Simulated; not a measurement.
NbB$_{2}$, DFT, PBEsol, all-electron PAW with datasets made for the crystal, scalar-relativistic, run on 1 thread of Arm Neoverse V1 on a shared host.

The cell comes from COD entry 1510778, which wasn't checked; take it as a given geometry. The listed cell was then made from it by scaling, straining or moving an atom.

Command: `dft run input.yaml --threads 1 --pin off --max-ram 4096MiB --backend cpu --events-out ev --progress --plain --runs-dir out`

```yaml
crystal:
  lattice:
    - [3.1411004348, 0.0, 0.0]
    - [-1.5705502174, 2.7202727724, 0.0]
    - [0.0, 0.0, 3.27]
  atoms:
    - { symbol: Nb, position: [0.0, 0.0, 0.0] }
    - { symbol: B, position: [0.3333333333, 0.6666666667, 0.5] }
    - { symbol: B, position: [0.6666666667, 0.3333333333, 0.5] }
kpoints:
  mp_grid: { grid: [15, 15, 13] }
scf:
  occupations: { method: fermi_dirac, width: 0.08 }
hamiltonian:
  xc: pbesol
  pseudopotentials: { kind: all_electron, datasets: crystal }
output:
  forces: true
  stress: true
  eigenvalues: true
  efg: { contact_densities: true }
```

Q: How large is the problem that the program sets up?

A: 189 irreducible k-points, 363 plane waves at Γ, 14 bands.

Q: About how long does it take, and how much memory does it use?

A: 21 s of wall time for 9 SCF iterations, with a peak of 0.55 GiB. Times on shared machines scatter by tens of per cent.

Q: And the same cell and mesh by PAW with the default files, asked for forces, stress, eigenvalues, efg, write_density, write_potential, elf, on the same hardware?

A: 8.4 s, peak memory 0.39 GiB.
